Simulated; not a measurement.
A run of the program:

input.yaml

```yaml
crystal:
  lattice:
    - [4.3113997005, 0.0, 0.0]
    - [-2.1556998503, 3.7337816665, 0.0]
    - [0.0, 0.0, 7.08878558]
  atoms:
    - { symbol: In, position: [0.3333333333, 0.6666666667, 0.00058814] }
    - { symbol: In, position: [0.6666666667, 0.3333333333, 0.50058814] }
    - { symbol: As, position: [0.3333333333, 0.6666666667, 0.37491186] }
    - { symbol: As, position: [0.6666666667, 0.3333333333, 0.87491186] }
hamiltonian:
  xc: blyp
  pseudopotentials: { kind: paw }
  dispersion: d4
kpoints:
  mp_grid: { grid: [7, 7, 4] }
scf:
  occupations: { method: fermi_dirac, width: 0.05 }
output:
  forces: true
  stress: true
relax:
  f_tol: 0.01
  max_steps: 40
  cell: { stress_tol: 0.05 }
```

Potentials or basis: built-in PAW.

Launch:

```console
$ dft run input.yaml --threads 2 --pin off --max-ram 5632MiB --backend cpu --events-out ev --progress --plain --runs-dir out
```

Hardware: 2 threads of Intel(R) Xeon(R) Processor @ 2.50GHz (Skylake/Cascade Lake), with other jobs on the host.

Task: How long does it take, and how much memory?

Result: It took 23 s on 2 threads of Intel(R) Xeon(R) Processor @ 2.50GHz (Skylake/Cascade Lake), on a shared host, peak memory 0.43 GiB. Counts: scf iterations 23, plane waves 2273, k points 24, bands 34, ion steps 4.
